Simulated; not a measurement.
AgAu, 2 atoms in the cell. Symmetry: P-6m2, No. 187, hexagonal system. Conventional cell: a = 2.935 Å, b = 2.935 Å, c = 4.697 Å, α = 90.00°, β = 90.00°, γ = 120.00°. Around Au (site symmetry -6m2) lie 6 Ag at 2.90 Å and 6 Au at 2.94 Å. Around Ag (site symmetry -6m2) lie 6 Au at 2.90 Å and 6 Ag at 2.94 Å. The cell comes from a database or a generator and needn't be the stable form of this composition.

```yaml
Program: an electronic-structure code
Task: projected density of states
Functional: r2SCAN0
Potentials_or_basis: built-in PAW
Cutoff: "500 eV (not typed: the program's choice for these potentials)"
k_mesh: 6 × 6 × 3
Occupations: fermi-dirac, width 0.05 eV
Spin: no spin polarisation
```

Potentials or basis: built-in PAW.

Run with:

```sh
$ dft run input.yaml --threads 2 --pin off --max-ram 5632MiB --backend cpu --events-out ev --progress --plain --runs-dir out
```

Hardware: 2 threads of Arm Neoverse V1, with other jobs on the host.

Estimate the wall time of this run.

Wall time 21 s on 2 threads of Arm Neoverse V1, on a shared host, peak memory 1 GiB. Counts: scf iterations 25, plane waves 905, k points 14, bands 25.
